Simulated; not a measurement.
# MnAu: the effect of functional

The system is MnAu.

```
CELL_PARAMETERS angstrom
3.16732 0.00000 0.00000
0.00000 3.16732 0.00000
0.00000 0.00000 3.28765
ATOMIC_POSITIONS crystal
Au 0.00000 0.00000 0.00000
Mn 0.50000 0.50000 0.50000
```

The cell comes from a database or a generator and needn't be the stable form of this composition.

The cell isn't the ideal one: volume scaled by 0.98.

Alike in all runs:

| Item | Value |
| --- | --- |
| Program | unnamed code |
| Task | single point |
| Potentials or basis | all-electron LAPW, scalar-relativistic |
| Cutoff | 252 eV (chosen from the basis error) |
| Basis error allowed | 0.001 eV/atom |
| k mesh | 8 × 8 × 8 |
| Occupations | fermi-dirac, width 0.05 eV |
| Spin | collinear spin, ferromagnetic start |
| Starting moments | [0.0, 4.0] μB |

```csv
functional,pressure (GPa),moment (μB)
LDA,?,?
PBEsol,-6.0,4.06
r2SCAN,0.8,4.32
```

Q: What does the run with functional LDA give?

A: Pressure -11.6 GPa; moment 3.97 μB.

Wall times with 2 atoms in the input: LDA single point, 40 s; PBEsol single point, 42 s; r2SCAN single point, 61 s. They ran on 2 threads of Arm Neoverse V1. The times give a sense of scale, and aren't a controlled comparison. The hosts were shared, so the times are rough. The program was a development build.
